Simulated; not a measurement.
**Fe2As (P4/nmm): equation of state**

One table from this session's results is given with a row withheld; the runs are named, their logs left out.

Program: an electronic-structure code. Level of theory: DFT PBE, scalar-relativistic, plane waves, PAW. These are calculated values, not measurements.

Spin polarisation is switched off on purpose; where the compound carries moments, volume, stiffness and gap are then not the real material's.

## Starting point

Symmetry: P4/nmm, No. 129, tetragonal system. Conventional cell: a = 3.577 Å, b = 3.577 Å, c = 5.725 Å, α = 90.00°, β = 90.00°, γ = 90.00°. Fe (site symmetry -4m2) is surrounded by 4 As at 2.36 Å and 8 Fe at 2.53 to 2.60 Å. Fe (site symmetry 4mm) is surrounded by 5 As at 2.30 to 2.55 Å and 4 Fe at 2.60 Å. As (site symmetry 4mm) has 9 Fe at 2.30 to 2.55 Å as nearest neighbours.

Coordinates:

```xyz
6
Lattice="3.5774 0.0000 0.0000 0.0000 3.5774 0.0000 0.0000 0.0000 5.7252" Properties=species:S:1:pos:R:3 pbc="T T T"
Fe    0.0000    0.0000    0.0000
Fe    1.7887    1.7887    0.0000
Fe    0.0000    1.7887    1.8858
Fe    1.7887    0.0000    3.8394
As    0.0000    1.7887    4.1826
As    1.7887    0.0000    1.5426
```

This cell comes from an earlier session at PBE: 12.212 Å³/atom at 0.00 GPa, on a 12×12×8 mesh.

Volume factors to run: 0.980, 1.020, 0.960, 1.040.

Set-up of the first run:

input.yaml reads:

```yaml
crystal:
  lattice:
    - [3.5534300016, 0.0, 0.0]
    - [0.0, 3.5534300016, 0.0]
    - [0.0, 0.0, 5.6867706693]
  atoms:
    - { symbol: Fe, position: [0.0, 0.0, 0.0] }
    - { symbol: Fe, position: [0.5, 0.5, 0.0] }
    - { symbol: Fe, position: [0.0, 0.5, 0.3293841879] }
    - { symbol: Fe, position: [0.5, 0.0, 0.6706158121] }
    - { symbol: As, position: [0.0, 0.5, 0.7305573527] }
    - { symbol: As, position: [0.5, 0.0, 0.2694426473] }
basis:
  ecutwfc: 420
  ecutrho_ratio: 4
kpoints:
  mp_grid: { grid: [12, 12, 8] }
hamiltonian:
  xc: pbe
scf:
  occupations: { method: gaussian, width: 0.05 }
output:
  forces: true
  stress: true
  eigenvalues: true
relax:
  f_tol: 0.01
  max_steps: 40
  cell: { stress_tol: 0.1, fix: [volume] }
```

Run with:

```sh
$ dft run input.yaml --threads 1 --pin off --max-ram 2560MiB --backend cpu --events-out ev --progress --plain --runs-dir out
```

Among the steps run: Scaling the volume by 0.980; Scaling the volume by 1.020; Scaling the volume by 0.960; At 1.040 of the relaxed volume.

One table of the session follows, with a row left open; its other results are not shown here.

It belongs to the step «Energy and pressure against volume». 

| volume (Å³/atom) | energy (meV/atom) | pressure (GPa) |
| --- | --- | --- |
| 11.723 | 12.94 | 8.88 |
| 11.968 | ? | ? |
| 12.212 | 0.00 | 0.00 |
| 12.456 | 2.93 | -3.72 |
| 12.700 | 11.23 | -7.04 |

Q: Estimate the row for volume (Å³/atom) = 11.968 from the others.

Worked estimate for «energy (meV/atom)». A straight line through the neighbours (11.723, 12.94) and (12.212, 0.00) gives 12.94 + (0.00 − 12.94) × (11.968 − 11.723) / (12.212 − 11.723) = 6.46; a parabola fitted to 3 rows on both sides gives 3.32.

**Answer.** energy (meV/atom): 3.09; pressure (GPa): 4.19. In «energy (meV/atom)» the line misses by +3.37 and the parabola by +0.23.

Run times: 5 of the runs behind this (inputs of 6 atoms) took 1.7 to 3.1 min of wall time each (median 2.1 min), on one thread of Arm Neoverse V2. The hosts were shared, and the program was a development build.
